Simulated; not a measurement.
# TlCl (Pm-3m): a series of runs

One crystal, TlCl, is run at these levels: PBE; tasks: single point.

All numbers are computed with an electronic-structure code; they aren't measurements. Logs are shortened: lines on timing, memory, paths and dates and some standing lists are left out, and cuts for length are marked.

### Step 1. The crystal as given

Symmetry: Pm-3m, No. 221, cubic system. Conventional cell: a = 3.834 Å, b = 3.834 Å, c = 3.834 Å, α = 90.00°, β = 90.00°, γ = 90.00°. Tl (site symmetry m-3m) is surrounded by 8 Cl at 3.32 Å. Around Cl (site symmetry m-3m) lie 8 Tl at 3.32 Å.

### Step 2. Single point, PBE

input.yaml

```yaml
crystal:
  lattice:
    - [3.834, 0.0, 0.0]
    - [0.0, 3.834, 0.0]
    - [0.0, 0.0, 3.834]
  atoms:
    - { symbol: Tl, position: [0.0, 0.0, 0.0] }
    - { symbol: Cl, position: [0.5, 0.5, 0.5] }
hamiltonian:
  xc: pbe
  pseudopotentials: { kind: paw }
kpoints:
  mp_grid: { grid: [7, 7, 7] }
scf:
  occupations: { method: gaussian, width: 0.029 }
output:
  forces: true
  stress: true
  eigenvalues: true
```

Potentials or basis: built-in PAW.

Command:

```console
$ dft run input.yaml --threads 2 --pin off --max-ram 5632MiB --backend cpu --events-out ev --progress --plain --runs-dir out
```

Standard output:

```text
Warning: RAYON_NUM_THREADS=2 ignored (pool sized by the plan → 2); use --threads N
Engine: dft, x86_64-unknown-linux-gnu
Pseudopotentials: kind: paw
Pseudopotential: Tl, paw, valence charge 13, recommended cutoff 420 eV (normal), Tl.paw
Pseudopotential: Cl, paw, valence charge 7, recommended cutoff 420 eV (normal), Cl.paw
Functional definition: PBE
  parameter kappa = 0.804
  parameter beta = 0.06672455060314922
  exchange = pbe_x(kappa = kappa, mu = beta*pi^2/3)
  correlation = pbe_c(beta = beta)
Crystal: 2 atoms, lattice volume = 56.358 Å³
Basis set: ecut = 420 eV, 1141 PW (Γ), exchange–correlation on 54×54×54 points (8 copies of the dense FFT grid, shifted against one another)
Bands: 14, of which v1, the nominal top of the filled ones, is band 10 counted from 1 (9 counted from 0)
Symmetry: 48 space group operations
Space group: Pm-3m (ITA 221), of the structure as read, at distance tolerance 3.8e-5 Å
k-points: 20 of 343
Non-local potential: Tl, projectors of the file, l = 0: 2, l = 1: 2, l = 2: 2, l = 3: 1
Non-local potential: Cl, projectors of the file, l = 0: 2, l = 1: 2, l = 2: 2
PAW form: soft (Blöchl's): semilocal exchange-correlation on the pseudo side does not see the compensation charge
PAW one-centre angular grid: Tl, 590 points (default); XC on 64 Gauss nodes
PAW one-centre angular grid: Cl, 110 points (default); XC on 64 Gauss nodes
Initial density: superposition of atomic densities (neutral atoms: chi_scale 0, normalization atom), corrected by the library's trained network
Initial wavefunctions: pseudopotential atomic-orbital guess
Functional: x = pbe(κ = 0.804, μ = 0.2195149727645171), c = pbe(β = 0.06672455060314922)
SCF iter   1: F=—  HF=-12525.599518 eV  |F-HF|=—  |Δ(HF+E_count)|=         —  Δρ=4.18e-4  dr2=7.04e-5  ethr=1.77e-3  ⟨swp⟩=6.2  Hψ=1559  notcnv=0
preconditioner: auto → none  [insulator: Δε(μ)=2.526 eV  Ē_g=13.443 eV  σ=0.029 eV  W_gap=1.00  n_scr=6 (ndim 8)  ℏωp=22.1 eV  f_vac=0.000  D(μ)=0.00/eV (n_scr^D=0)  ε∞_Penn≈3.7]
SCF iter   2: F=—  HF=-12525.598886 eV  |F-HF|=—  |Δ(HF+E_count)|=   6.32e-4  Δρ=8.42e-4  dr2=7.58e-4  ethr=3.52e-7  ⟨swp⟩=3.0  Hψ=725  notcnv=0
SCF iter   3: F=—  HF=-12525.598752 eV  |F-HF|=—  |Δ(HF+E_count)|=   1.34e-4  Δρ=5.37e-4  dr2=3.08e-4  ethr=3.52e-7  ⟨swp⟩=2.0  Hψ=480  notcnv=0
SCF iter   4: F=—  HF=-12525.598686 eV  |F-HF|=—  |Δ(HF+E_count)|=   6.54e-5  Δρ=2.17e-4  dr2=4.70e-5  ethr=3.52e-7  ⟨swp⟩=2.0  Hψ=480  notcnv=0
SCF iter   5: F=—  HF=-12525.598695 eV  |F-HF|=—  |Δ(HF+E_count)|=   8.46e-6  Δρ=2.11e-4  dr2=4.12e-5  ethr=2.35e-7  ⟨swp⟩=2.0  Hψ=481  notcnv=0
SCF iter   6: F=—  HF=-12525.598692 eV  |F-HF|=—  |Δ(HF+E_count)|=   2.69e-6  Δρ=1.77e-4  dr2=3.09e-5  ethr=2.06e-7  ⟨swp⟩=1.0  Hψ=280  notcnv=0
SCF iter   7: F=—  HF=-12525.598685 eV  |F-HF|=—  |Δ(HF+E_count)|=   7.38e-6  Δρ=8.44e-5  dr2=7.29e-6  ethr=1.55e-7  ⟨swp⟩=1.1  Hψ=282  notcnv=0
SCF iter   8: F=—  HF=-12525.598683 eV  |F-HF|=—  |Δ(HF+E_count)|=   2.04e-6  Δρ=2.88e-5  dr2=8.27e-7  ethr=3.65e-8  ⟨swp⟩=2.0  Hψ=331  notcnv=0
SCF iter   9: F=-12525.598682 eV  HF=-12525.598682 eV  |F-HF|=3.86e-8  |Δ(HF+E_count)|=   2.28e-7  Δρ=6.98e-6  dr2=4.87e-8  ethr=5.00e-10  ⟨swp⟩=3.1  Hψ=1097  notcnv=0
SCF 1 converged in 9 iterations: F = -12525.598682 eV  dr2 = 4.87e-8
SCF converged after 9 iterations
Free energy (F): -12525.598682 eV
Harris-Foulkes:  -12525.598682 eV  (|F-HF|=3.86e-8)
Internal energy: -12525.598682 eV  (E = F + TS)
E sigma→0 (E₀):  -12525.598682 eV
Fermi energy:    6.311575 eV
--- Per-component energies (eV) ---
  E_band       = -38.686110
  E_kinetic    = 492.401359
  E_local      = -1191.403648  (includes V_loc(G=0)·N_el)
  E_nonlocal   = 346.413758
  E_hartree    = 422.032793
  E_xc         = -338.475652
  E_vxc        = -264.498994  (∫ρ·V_xc dr)
  E_paw        = -10820.953567  (= ΣΔE_a)
  E_vpaw       = -265.662417  (= ΣTr[D̂ρ^β])
  E_aug_tail   = 0.000124  (compensation charges beyond the density's cutoff)
  E_ewald      = -1435.613851
  E_smearing   = -0.000000  (= −TS)
  E_closure    = -0.000000  (closes the sum)
  Σ components = -12525.598682   (vs F -12525.598682, Δ=0.00e0)
--- Forces (eV/Å), atoms counted from 1 ---
  atom   1  Tl    -0.00000000     0.00000000    -0.00000000
  atom   2  Cl     0.00000000    -0.00000000    -0.00000000
  max |Σ_I F_I| component: 4.60e-30 eV/Å
--- Stress (GPa, compression-positive) ---
        1.284616       0.000000       0.000000
        0.000000       1.284616       0.000000
        0.000000       0.000000       1.284616
  P = ⅓ Tr σ = 1.2846 GPa (12.846 kbar)
--- Band table (eV; the first three rows and the last of 20) ---
  k-point 0: bands = ["-8.5720", "-4.7312", "-4.7312", "-4.4863", "-4.4863", "-4.4863", "0.6617", "3.6820", "3.6820", "3.6820", "13.0058", "13.0058", "13.0343", "13.0343"]
  k-point 1: bands = ["-8.5271", "-4.7285", "-4.6979", "-4.5018", "-4.5018", "-4.4849", "0.4787", "3.7584", "3.7584", "3.8504", "11.2012", "12.7923", "12.7923", "13.1281"]
  k-point 2: bands = ["-8.4223", "-4.7223", "-4.6256", "-4.5361", "-4.5361", "-4.4817", "0.0950", "3.9377", "3.9377", "4.3455", "9.1606", "12.2530", "12.2530", "13.4662"]
  k-point 19: bands = ["-8.0500", "-4.6573", "-4.6573", "-4.6324", "-4.4322", "-4.4322", "2.5755", "3.1704", "3.1704", "3.2885", "7.9903", "7.9903", "8.5203", "17.3086"]
```

It took 1.5 s on 2 threads of Intel Xeon at 2.50GHz (Skylake/Cascade Lake), shared host; peak memory 0.32 GiB.

Results:

```
Free energy            : -12525.5987 eV
Pressure               : 1.3 GPa
Band gap on the k mesh : 2.54 eV, direct
```

Caveat: odd divisions of the mesh miss points on the zone boundary, where band edges often lie, so the gap on the mesh can be too wide; spin-orbit coupling is left out, which as a rule narrows the gap of such compounds by several tenths of an eV. A k mesh can miss the band edges.

### Step 3. Single point, PBE

Changes to input.yaml since step 2:

```diff
@@ -14,3 +14,3 @@
 scf:
-  occupations: { method: gaussian, width: 0.029 }
+  occupations: { method: gaussian, width: 0.03 }
 output:
@@ -19 +19,5 @@
   eigenvalues: true
+  write_density: true
+  write_potential: true
+  elf: true
+  volumetric_format: npy
```

Potentials or basis: built-in PAW.

Command:

```console
$ dft run input.yaml --threads 2 --pin off --max-ram 5632MiB --backend cpu --events-out ev --progress --plain --runs-dir out
```

It took 1.8 s on 2 threads of Intel Xeon at 2.50GHz (Skylake/Cascade Lake), shared host; peak memory 0.33 GiB.

Results (log left out):

* Free energy: -12525.5987 eV
* Pressure: 1.3 GPa
* Band gap on the k mesh: 2.54 eV, direct

Levels at points of the mesh, in eV from the valence-band top:
```
           k point  band 6  band 7  band 8  band 9  band 10  band 11  band 12  band 13  band 14
(0.00, 0.00, 0.00)   -9.53   -4.38   -1.36   -1.36    -1.36     7.96     7.96     7.99     7.99
```

Caveat: odd divisions of the mesh miss points on the zone boundary, where band edges often lie, so the gap on the mesh can be too wide; spin-orbit coupling is left out, which as a rule narrows the gap of such compounds by several tenths of an eV. A k mesh can miss the band edges.
